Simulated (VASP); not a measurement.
# HfO2 (Fm-3m) in VASP: a series of runs

The runs below take HfO2 through single point, relaxation of cell and atoms, with PBE, r2SCAN0.

Everything below comes from runs of VASP 6.6.1. Logs are shortened: lines on timing, memory, paths and dates and some standing lists are left out, and cuts for length are marked.

### Step 1. The structure

Symmetry: Fm-3m, No. 225, cubic system. The conventional cell has a = 5.098 Å, b = 5.098 Å, c = 5.098 Å, α = 90.00°, β = 90.00°, γ = 90.00°. Hf (site symmetry m-3m) has 8 O at 2.21 Å as nearest neighbours. O (site symmetry -43m) is surrounded by 4 Hf at 2.21 Å.

Measurements of this composition are mostly on another form, of space group No. 14.

### Step 2. Single point, PBE

Contents of INCAR:

```
ALGO     = Normal         # electronic algorithm
EDIFF    = 1E-6           # SCF threshold, eV
ENCUT    = 520            # plane-wave cutoff, eV
GGA      = PE             # functional
ISIF     = 2              # what is computed and relaxed
ISMEAR   = -1             # smearing method
LASPH    = True           # aspherical terms in the spheres
LCHARG   = False          # write CHGCAR
LREAL    = False          # projectors in reciprocal space
LWAVE    = False          # write WAVECAR
NBANDS   = 18             # bands
NELM     = 100            # most SCF steps
PREC     = Accurate       # precision mode
SIGMA    = 0.02           # smearing width, eV
```

Contents of KPOINTS:

```
k-points
0
Gamma
  8 8 8
```

Contents of POSCAR:

```
HfO2
1.0
    0.0000000000      2.5488057756      2.5488057756
    2.5488057756      0.0000000000      2.5488057756
    2.5488057756      2.5488057756      0.0000000000
Hf O
1 2
Direct
    0.0000000000      0.0000000000      0.0000000000
    0.2500000000      0.2500000000      0.2500000000
    0.7500000000      0.7500000000      0.7500000000
```

Potentials or basis: VASP PAW PBE potentials, release 64 (Hf_pv, O).

Command:

```bash
> cat potpaw_PBE.64/Hf_pv/POTCAR potpaw_PBE.64/O/POTCAR > POTCAR
> mpirun -np 1 vasp_std > vasp.out
```

OUTCAR:

```text
EDIFF = 1E-6
   ENCUT = 520
   GGA = PE
   ISIF = 2
   ISMEAR = -1
   LASPH = True
   LREAL = False
   NELM = 100
   PREC = Accurate

 ion  position               nearest neighbor table
   1  0.000  0.000  0.000-   3 2.21   3 2.21   3 2.21   2 2.21   3 2.21   2 2.21   2 2.21   2 2.21

   2  0.250  0.250  0.250-   1 2.21   1 2.21   1 2.21   1 2.21
   3  0.750  0.750  0.750-   1 2.21   1 2.21   1 2.21   1 2.21

  LATTYP: Found a face centered cubic cell.
 ALAT       =     5.0976115512

  Lattice vectors:

 A1 = (   0.0000000000,   2.5488057756,   2.5488057756)
 A2 = (   2.5488057756,   0.0000000000,   2.5488057756)
 A3 = (   2.5488057756,   2.5488057756,   0.0000000000)

Analysis of symmetry for initial positions (statically):
=====================================================================
 Subroutine PRICEL returns:
 Original cell was already a primitive cell.

 Routine SETGRP: Setting up the symmetry group for a
 face centered cubic supercell.

 Subroutine GETGRP returns: Found 48 space group operations
 (whereof 48 operations were pure point group operations)
 out of a pool of 48 trial point group operations.

The static configuration has the point symmetry O_h .

Analysis of symmetry for dynamics (positions and initial velocities):
=====================================================================
 Subroutine PRICEL returns:
 Original cell was already a primitive cell.

 Routine SETGRP: Setting up the symmetry group for a
 face centered cubic supercell.

 Subroutine GETGRP returns: Found 48 space group operations
 (whereof 48 operations were pure point group operations)
 out of a pool of 48 trial point group operations.

The dynamic configuration has the point symmetry O_h .

 Subroutine INISYM returns: Found 48 space group operations
 (whereof 48 operations are pure point group operations),
 and found     1 'primitive' translations

----------------------------------------------------------------------------------------

                                     Primitive cell

  volume of cell :      33.1162

  direct lattice vectors                    reciprocal lattice vectors
     0.000000000  2.548805776  2.548805776    -0.196170302  0.196170302  0.196170302
     2.548805776  0.000000000  2.548805776     0.196170302 -0.196170302  0.196170302
     2.548805776  2.548805776  0.000000000     0.196170302  0.196170302 -0.196170302

  length of vectors
     3.604555696  3.604555696  3.604555696     0.339776931  0.339776931  0.339776931

  position of ions in fractional coordinates (direct lattice)
     0.000000000  0.000000000  0.000000000
     0.250000000  0.250000000  0.250000000
     0.750000000  0.750000000  0.750000000

  ion indices of the primitive-cell ions
   primitive index   ion index
                 1           1
                 2           2
                 3           3

----------------------------------------------------------------------------------------

 KPOINTS: k-points

Automatic generation of k-mesh.
 Grid dimensions read from file:
 generate k-points for:    8    8    8

 Generating k-lattice:

  Cartesian coordinates                     Fractional coordinates (reciprocal lattice)
    -0.024521288  0.024521288  0.024521288     0.125000000  0.000000000  0.000000000
     0.024521288 -0.024521288  0.024521288     0.000000000  0.125000000  0.000000000
     0.024521288  0.024521288 -0.024521288     0.000000000  0.000000000  0.125000000

  Length of vectors
     0.042472116  0.042472116  0.042472116

  Shift w.r.t. Gamma in fractional coordinates (k-lattice)
     0.000000000  0.000000000  0.000000000

 Subroutine IBZKPT returns following result:
 ===========================================

 Found     29 irreducible k-points:

 Following reciprocal coordinates:
            Coordinates               Weight
  0.000000  0.000000  0.000000      1.000000
  0.125000  0.000000  0.000000      8.000000
  0.250000  0.000000  0.000000      8.000000
  0.375000  0.000000  0.000000      8.000000
  0.500000  0.000000  0.000000      4.000000
  0.125000  0.125000  0.000000      6.000000
[... 16 lines left out ...]
  0.500000  0.250000  0.125000     48.000000
 -0.375000  0.250000  0.125000     24.000000
 [... further k-points ...]
   k-points           NKPTS =     29   k-points in BZ     NKDIM =     29   number of bands    NBANDS=     18
   number of dos      NEDOS =    301   number of ions     NIONS =      3
   total plane-waves  NPLWV =  21952
   dimension x,y,z NGX =    28 NGY =   28 NGZ =   28
   dimension x,y,z NGXF=    56 NGYF=   56 NGZF=   56
   ions per type =               1   2
   NGX,Y,Z   is equivalent  to a cutoff of  12.91, 12.91, 12.91 a.u.
   NGXF,Y,Z  is equivalent  to a cutoff of  25.83, 25.83, 25.83 a.u.
 SYSTEM =  unknown system
   PREC   = accura    normal or accurate (medium, high low for compatibility)
   ISTART =      0    job   : 0-new  1-cont  2-samecut
   ICHARG =      2    charge: 1-file 2-atom 10-const
   ISPIN  =      1    spin polarized calculation?
   LNONCOLLINEAR =      F non collinear calculations
   LSORBIT =      F    spin-orbit coupling
   LASPH  =      T    aspherical Exc in radial PAW
   ENCUT  =  520.0 eV  38.22 Ry    6.18 a.u.   6.70  6.70  6.70*2*pi/ulx,y,z
   NELM   =    100;   NELMIN=  2; NELMDL= -5     # of ELM steps
   EDIFF  = 0.1E-05   stopping-criterion for ELM
   LREAL  =      F    real-space projection
   EDIFFG = 0.1E-04   stopping-criterion for IOM
   NSW    =      0    number of steps for IOM
   IBRION =     -1    ionic relax: 0-MD 1-quasi-New 2-CG
   NFREE  =      0    steps in history (QN), initial steepest desc. (CG)
   ISIF   =      2    stress and relaxation
   ISYM   =      2    0-nonsym 1-usesym 2-fastsym
   POTIM  = 0.5000    time-step for ionic-motion
   TEBEG  =    0.0;   TEEND  =   0.0 temperature during run
   PSTRESS=    0.0 pullay stress
   NELECT =      22.0000    total number of electrons
   NUPDOWN=      -1.0000    fix difference up-down
   EMIN   =  10.00;   EMAX   =-10.00  energy-range for DOS
   EFERMI =   0.00;   METHOD = LEGACY
   ISMEAR =    -1;   SIGMA  =   0.02  broadening in eV -4-tet -1-fermi 0-gaus
   EFERMI_NEDOS =   21; number of points for ismear=-14 and -15
   IALGO  =     38    algorithm
   IMIX   =      4    mixing-type and parameters
     AMIX     =   0.40;   BMIX     =  1.00
     AMIX_MAG =   1.60;   BMIX_MAG =  1.00
  volume/ion in A,a.u.               =      11.04        74.49
  Fermi-wavevector in a.u.,A,eV,Ry     =   1.428463  2.699404 27.762775  2.040506
  Thomas-Fermi vector in A             =   2.548522
   LORBIT       =      0    0 simple, 1 ext, 2 COOP (PROOUT), +10 PAW based schemes
   GGA     = PE    functional components
   LHFCALC =     F    Hartree Fock is set to
   AEXX    =    0.0000 exact exchange contribution
   IVDW    =     0    specifies the selected vdW correction
   LEPSILON=     F    determine dielectric tensor
   LRPA    =     F    only Hartree local field effects (RPA)
 non-spin polarized calculation
  energy-cutoff  :      520.00
  volume of cell :       33.12
 maximum number of plane-waves:       911
   NGX = 13   NGY = 13   NGZ = 13

 number of electron      21.9999992 magnetization

 Free energy of the ion-electron system (eV)
  ---------------------------------------------------
  ext. energy  EPLUGINS =         0.00000000
  ---------------------------------------------------
  free energy    TOTEN  =       -30.24335913 eV

  energy without entropy =      -30.24335913  energy(sigma->0) =      -30.24335913

 E-fermi :   4.5440     XC(G=0): -11.7517

 val. band max:        4.1404621486   @ k =   0.5000   0.5000   0.0000
 cond. band min:       7.8977532213   @ k =   0.5000   0.5000   0.0000
 fundamental gap:      3.7572910726
 Fermi energy:         4.5439595845

 k-point     1 :       0.0000    0.0000    0.0000
  band No.  band energies     occupation
      1     -25.6225      2.00000
      2     -25.6225      2.00000
      3     -25.6225      2.00000
      4     -14.4908      2.00000
      5     -11.5385      2.00000
      6      -1.1027      2.00000
[... 10 lines left out ...]
     17      14.3582      0.00000
     18      17.5353      0.00000

 k-point     2 :       0.1250    0.0000    0.0000
  band No.  band energies     occupation
      1     -25.6846      2.00000
      2     -25.6293      2.00000
      3     -25.6293      2.00000
      4     -14.2910      2.00000
      5     -11.7018      2.00000
      6      -0.9554      2.00000
[... 10 lines left out ...]
     17      14.1025      0.00000
     18      17.4997      0.00000

 k-point     3 :       0.2500    0.0000    0.0000
  band No.  band energies     occupation
      1     -25.8293      2.00000
      2     -25.6457      2.00000
      3     -25.6457      2.00000
      4     -13.8151      2.00000
      5     -12.0346      2.00000
      6      -0.5901      2.00000
[... 10 lines left out ...]
     17      13.6410      0.00000
     18      16.6397      0.00000

 k-point     4 :       0.3750    0.0000    0.0000
  band No.  band energies     occupation
      1     -25.9670      2.00000
      2     -25.6620      2.00000
      3     -25.6620      2.00000
      4     -13.3978      2.00000
      5     -12.2379      2.00000
      6      -0.2245      2.00000
[... 375 lines left out ...]
      4     -13.4095      2.00000
      5     -12.2810      2.00000
      6      -0.5983      2.00000
[... 10 lines left out ...]
     17      13.8377      0.00000
     18      17.1710      0.00000

 k-point    23 :       0.5000    0.2500    0.1250
  band No.  band energies     occupation
      1     -25.9409      2.00000
      2     -25.7628      2.00000
      3     -25.6851      2.00000
      4     -13.0326      2.00000
      5     -12.4388      2.00000
      6      -0.6023      2.00000
[... 10 lines left out ...]
     17      14.7794      0.00000
     18      16.9981      0.00000

 k-point    24 :      -0.3750    0.2500    0.1250
  band No.  band energies     occupation
      1     -25.9675      2.00000
      2     -25.7832      2.00000
      3     -25.6943      2.00000
      4     -12.9427      2.00000
      5     -12.4221      2.00000
      6      -0.6063      2.00000
[... 10 lines left out ...]
     17      15.0267      0.00000
     18      16.9701      0.00000

 [... further k-points ...]
[... 5 lines left out ...]
  --------------------------------------------------------------------------------------
  -------------------------------------------------------------------------------------
  Total       -0.7495575     -0.7495575     -0.7495575     -0.0000000     -0.0000000      0.0000000
  in kB      -36.2639657    -36.2639657    -36.2639657     -0.0000000     -0.0000000      0.0000000
  external PRESSURE =     -36.2639657 kB  Pullay stress =       0.0000000 kB

 VOLUME and BASIS-vectors are now :
 -----------------------------------------------------------------------------
  energy-cutoff  :      520.00
  volume of cell :       33.12
      direct lattice vectors                 reciprocal lattice vectors
     0.000000000  2.548805776  2.548805776    -0.196170302  0.196170302  0.196170302
     2.548805776  0.000000000  2.548805776     0.196170302 -0.196170302  0.196170302
     2.548805776  2.548805776  0.000000000     0.196170302  0.196170302 -0.196170302

 POSITION                                       TOTAL-FORCE (eV/Angst)
 -----------------------------------------------------------------------------------
      0.00000      0.00000      0.00000         0.000000      0.000000      0.000000
      1.27440      1.27440      1.27440        -0.000000     -0.000000     -0.000000
      3.82321      3.82321      3.82321         0.000000      0.000000      0.000000
 -----------------------------------------------------------------------------------
    total drift:                                0.000000      0.000000      0.000000

  FREE ENERGIE OF THE ION-ELECTRON SYSTEM (eV)
  ---------------------------------------------------
  free  energy   TOTEN  =       -30.2433591291 eV

  energy  without entropy=      -30.2433591291  energy(sigma->0) =      -30.24335913
```

Wall time 8 s (1 thread of Intel Xeon 6975P-C (Granite Rapids), shared host); peak memory 0.16 GiB.

What came out:

| Property | Result |
| --- | --- |
| Free energy | -30.2434 eV |
| Pressure | -3.6 GPa |
| Band gap on the k mesh | 3.76 eV, direct |

Levels at points of the mesh, in eV from the valence-band top:
| k point | band 8 | band 9 | band 10 | band 11 | band 12 | band 13 | band 14 | band 15 |
| --- | --- | --- | --- | --- | --- | --- | --- | --- |
| (0.00, 0.00, 0.00) | -5.24 | -0.60 | -0.60 | -0.60 | 3.84 | 3.84 | 5.71 | 10.22 |
| (0.50, 0.00, 0.00) | -3.02 | -2.69 | -1.81 | -1.81 | 4.55 | 4.55 | 6.83 | 9.01 |
| (0.50, 0.50, 0.00) | -3.42 | -1.50 | -1.50 | 0.00 | 3.76 | 5.42 | 6.49 | 8.02 |

Caveat: spin-orbit coupling is left out, which moves the levels of the heavy elements. A k mesh can miss the band edges.

### Step 3. Relaxation of cell and atoms, PBE

This run uses another cell than the first one, of 11.15 Å³/atom, 1.010 times its volume.

Contents of INCAR:

```
SYSTEM = HfO2
ALGO = Fast ; EDIFF = 1E-6
EDIFFG = -0.005 ; ENCUT = 600
GGA = PE ; IBRION = 2
ISIF = 3 ; ISMEAR = -1
LASPH = .TRUE. ; LCHARG = .FALSE.
LREAL = .FALSE. ; LWAVE = .FALSE.
NELM = 100 ; NSW = 80
PREC = Accurate ; SIGMA = 0.02
```

Contents of KPOINTS:

```
k-points
0
G
  8 8 8
  0 0 0
```

Contents of POSCAR:

```
HfO2
1.0
    0.0000000000      2.5575000000      2.5575000000
    2.5575000000      0.0000000000      2.5575000000
    2.5575000000      2.5575000000      0.0000000000
Hf O
1 2
Direct
    0.0000000000      0.0000000000      0.0000000000
    0.2500000000      0.2500000000      0.2500000000
    0.7500000000      0.7500000000      0.7500000000
```

Potentials or basis: VASP PAW PBE potentials, release 64 (Hf_pv, O).

Command:

```bash
> cat potpaw_PBE.64/Hf_pv/POTCAR potpaw_PBE.64/O/POTCAR > POTCAR
> mpirun -np 1 vasp_std > vasp.out
```

OUTCAR:

```text
SYSTEM = HfO2
   EDIFF = 1E-6
   EDIFFG = -0.005
   ENCUT = 600
   GGA = PE
   IBRION = 2
   ISIF = 3
   ISMEAR = -1
   LASPH = .TRUE.
   LREAL = .FALSE.
   NELM = 100
   NSW = 80
   PREC = Accurate

 ion  position               nearest neighbor table
   1  0.000  0.000  0.000-   3 2.21   3 2.21   3 2.21   2 2.21   3 2.21   2 2.21   2 2.21   2 2.21

   2  0.250  0.250  0.250-   1 2.21   1 2.21   1 2.21   1 2.21
   3  0.750  0.750  0.750-   1 2.21   1 2.21   1 2.21   1 2.21

  LATTYP: Found a face centered cubic cell.
 ALAT       =     5.1150000000

  Lattice vectors:

 A1 = (   0.0000000000,   2.5575000000,   2.5575000000)
 A2 = (   2.5575000000,   0.0000000000,   2.5575000000)
 A3 = (   2.5575000000,   2.5575000000,   0.0000000000)

Analysis of symmetry for initial positions (statically):
=====================================================================
 Subroutine PRICEL returns:
 Original cell was already a primitive cell.

 Routine SETGRP: Setting up the symmetry group for a
 face centered cubic supercell.

 Subroutine GETGRP returns: Found 48 space group operations
 (whereof 48 operations were pure point group operations)
 out of a pool of 48 trial point group operations.

The static configuration has the point symmetry O_h .

Analysis of symmetry for dynamics (positions and initial velocities):
=====================================================================
 Subroutine PRICEL returns:
 Original cell was already a primitive cell.

 Routine SETGRP: Setting up the symmetry group for a
[... 232 lines left out ...]

 number of electron      21.9999997 magnetization

 Free energy of the ion-electron system (eV)
  ---------------------------------------------------
  ext. energy  EPLUGINS =         0.00000000
  ---------------------------------------------------
  free energy    TOTEN  =       -30.25604044 eV

  energy without entropy =      -30.25604044  energy(sigma->0) =      -30.25604044

 E-fermi :   4.6767     XC(G=0): -11.8350

 val. band max:        4.2725101346   @ k =   0.5000   0.5000   0.0000
 cond. band min:       8.0728780609   @ k =   0.5000   0.5000   0.0000
 fundamental gap:      3.8003679263
 Fermi energy:         4.6766618423

 k-point     1 :       0.0000    0.0000    0.0000
  band No.  band energies     occupation
      1     -25.4191      2.00000
      2     -25.4191      2.00000
      3     -25.4191      2.00000
      4     -14.4549      2.00000
      5     -11.4258      2.00000
      6      -1.0661      2.00000
      7      -1.0661      2.00000
      8      -1.0661      2.00000
      9       3.6654      2.00000
     10       3.6654      2.00000
     11       3.6654      2.00000
     12       8.1522      0.00000
     13       8.1522      0.00000
     14      10.1056      0.00000
[... 401 lines left out ...]
      2     -25.5923      2.00000
      3     -25.4962      2.00000
      4     -12.8659      2.00000
      5     -12.3159      2.00000
      6      -0.5509      2.00000
      7      -0.2022      2.00000
      8       0.7593      2.00000
      9       2.0537      2.00000
     10       2.9208      2.00000
     11       3.0235      2.00000
     12       8.8745      0.00000
     13       9.2764      0.00000
     14      11.2652      0.00000
     15      12.3597      0.00000

 [... further k-points ...]
[... 5 lines left out ...]
  --------------------------------------------------------------------------------------
  -------------------------------------------------------------------------------------
  Total       -0.0083672     -0.0083672     -0.0083672      0.0000000      0.0000000      0.0000000
  in kB       -0.4112170     -0.4112170     -0.4112170      0.0000000      0.0000000      0.0000000
  external PRESSURE =      -0.4112170 kB  Pullay stress =       0.0000000 kB
[... 18 lines left out ...]
  FREE ENERGIE OF THE ION-ELECTRON SYSTEM (eV)
  ---------------------------------------------------
  free  energy   TOTEN  =       -30.2560404417 eV

  energy  without entropy=      -30.2560404417  energy(sigma->0) =      -30.25604044

 reached required accuracy - stopping structural energy minimisation
```

CONTCAR:

```text
HfO2
   1.00000000000000
     0.0000000000000000    2.5354965201092772    2.5354965201092772
     2.5354965201092772    0.0000000000000000    2.5354965201092772
     2.5354965201092772    2.5354965201092772    0.0000000000000000
  Hf              O
     1     2
Direct
     0.0000000000000000    0.0000000000000000    0.0000000000000000
     0.2500000000000000    0.2500000000000000    0.2500000000000000
     0.7500000000000000    0.7500000000000000    0.7500000000000000

  0.00000000E+00  0.00000000E+00  0.00000000E+00
  0.00000000E+00  0.00000000E+00  0.00000000E+00
  0.00000000E+00  0.00000000E+00  0.00000000E+00
```

It took 27 s on 1 thread of Intel Xeon 6975P-C (Granite Rapids), shared host; peak memory 0.18 GiB.

What came out:

| Item | Value |
| --- | --- |
| Free energy | -30.2560 eV |
| Relaxed volume | 10.87 Å³/atom |
| Relaxed cell | a = 3.586 Å, b = 3.586 Å, c = 3.586 Å, α = 60.00°, β = 60.00°, γ = 60.00° |
| Space group after relaxing (to 0.05 Å) | Fm-3m (No. 225) |
| Energy gained by relaxing | 5.7 meV/atom |
| Ionic steps | 3 |
| Pressure after relaxing | 0.0 GPa |
| Band gap on the k mesh | 3.80 eV, direct |

The path:
| step | energy change (eV) | largest force (eV/Å) | pressure (GPa) | volume (Å³) |
| --- | --- | --- | --- | --- |
| 1 | 0.0000 | 0.0000 | -6.18 | 33.46 |
| 2 | 0.0183 | 0.0000 | 9.96 | 31.42 |
| 3 | -0.0172 | 0.0000 | -0.04 | 32.60 |

Final structure:
```
CELL_PARAMETERS angstrom
0.00000 2.53550 2.53550
2.53550 0.00000 2.53550
2.53550 2.53550 0.00000
ATOMIC_POSITIONS crystal
Hf 0.00000 0.00000 0.00000
O 0.25000 0.25000 0.25000
O 0.75000 0.75000 0.75000
```

Caveat: spin-orbit coupling is left out, which moves the levels of the heavy elements. A k mesh can miss the band edges.

(Part 1 of 2 ends here.)
